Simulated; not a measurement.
**CaPb (P4/mmm), tetragonal deformation path**

The calculation used DFT PBEsol, scalar-relativistic, plane waves, PAW. Cutoff 420 eV, Γ-centred 14×14×12 k-points, Gaussian smearing of 0.15 eV. Spin–orbit coupling is left out, which can shift energies with elements as heavy as these. No spin polarisation. Energies are free energies at this smearing, counted from the undisturbed cell; pressure is positive in compression.

The starting cell (as given, not relaxed at this level; it stands at -1.1 GPa, and it needn't be the usual structure):

```yaml
crystal:
  lattice:
    - [3.56664, 0.00000, 0.00000]
    - [0.00000, 3.56664, 0.00000]
    - [0.00000, 0.00000, 4.62751]
  atoms:
    - { symbol: Ca, position: [0.00000, 0.00000, 0.00000] }
    - { symbol: Pb, position: [0.50000, 0.50000, 0.50000] }
```

At fixed volume and fractional coordinates, lengths along (0.000, 0.000, 1.000) are scaled against those across it; ρ is that ratio over its starting value. The cell is metallic on the mesh throughout.

```csv
ρ,ΔE (meV/atom),pressure (GPa)
0.850,13.5,-0.4
0.920,5.0,-0.7
0.960,0.0,-0.9
1.000,0.0,-1.1
1.100,38.1,-1.2
1.200,?,?
```

Question: Give the withheld values.

Answer: ΔE (meV/atom) at ρ = 1.200: 116.5; pressure (GPa) at ρ = 1.200: -0.9.

Cost: 6 of the runs behind this (PBEsol single point; inputs of 2 atoms) took 6.1 to 7.8 s of wall time each (median 6.6 s), on one thread (processor not recorded). The program was a development build.
